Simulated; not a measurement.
Runs of the program on CuF2. The structure is tetragonal, space group P4/mmm (No. 123). The conventional cell has a = 3.747 Å, b = 3.747 Å, c = 3.607 Å, α = 90.00°, β = 90.00°, γ = 90.00°. Around Cu (site symmetry 4/mmm) lie 4 F at 1.87 Å. F (site symmetry mmm) has 2 Cu at 1.87 Å as nearest neighbours. The cell comes from a database or a generator and needn't be the stable form of this composition.

| task | level | cell | k mesh | cutoff (eV) | points for each segment of the path | gap on the mesh (eV) | pressure (GPa) | V0 of scaled cells (Å³/atom) | relaxed volume (Å³/atom) | B0 (GPa) |
| --- | --- | --- | --- | --- | --- | --- | --- | --- | --- | --- |
| relaxation of cell and atoms | PBEsol+D3(BJ)+ATM | relaxed | 7 × 7 × 7 | 420 | - | none | 0.0 | - | (c) | - |
| equation of state | PBEsol | as given | 7 × 7 × 7 | 420 | - | - | - | 16.16 | - | (a) |
| relaxation of cell and atoms | PBEsol+D3(BJ) | relaxed | 7 × 7 × 7 | 420 | - | none | 0.0 | - | 13.75 | - |
| single point | PBE0 | as given | 6 × 6 × 6 | 420 | - | none | - | - | - | - |
| equation of state | r2SCAN | as given | 7 × 7 × 7 | 500 | - | - | - | 16.15 | - | 81 |
| band structure | LDA | as given | 7 × 7 × 7 | 420 | 14 | none | (b) | - | - | - |
| band structure | HSE06 | as given | 6 × 6 × 6 | 420 | 4 | none | - | - | - | - |
| relaxation of cell and atoms | PBEsol | relaxed | 7 × 7 × 7 | 420 | - | none | 0.0 | - | 16.01 | - |

Alike in all rows: potentials or basis built-in PAW; no spin polarisation; smearing fermi-dirac 0.05 eV.

Question: Estimate the missing entries.

Answer: (a) 78; (b) -6.9; (c) 13.87.

Caveats: the run has no spin polarisation; the PAW data sets come from PBE, with cores solved anew for the run's functional, which leaves a small shift of forces and pressure; an odd number of electrons without spin polarisation forces a metal (some runs); a magnetic or distorted state may lie lower (some runs); semilocal functionals often make such compounds metallic where correlation or magnetic order opens a gap, which also shifts bond lengths (some runs); the plane-wave basis is chosen anew once the cell has moved, so the energies of steps on either side of that aren't comparable (some runs); the volume moved by over 15 % (some runs).

A k mesh can miss the band edges.

A gap of «none» marks a metal or a gap under the smearing width.

Not every run made on this cell is shown here.

Run times: 8 timed runs behind this (inputs of 3 atoms) took 3.7 to 80 s of wall time each (median 40 s), on 1 to 2 threads of various AMD EPYC and Intel Xeon processors, plus one NVIDIA H100 GPU for 2 of the runs. Of these: LDA band structure, 3.7 s on 2 threads; PBEsol equation of state, 16 s on one thread; r2SCAN equation of state, 24 s on 2 threads; PBEsol+D3(BJ) cell relaxation, 46 s on 2 threads; PBEsol cell relaxation, 52 s on 2 threads; HSE06 band structure, 80 s on one NVIDIA H100 GPU, with 2 threads. Each time covers all that its run computed. The hosts were shared with other jobs. The program was a development build.
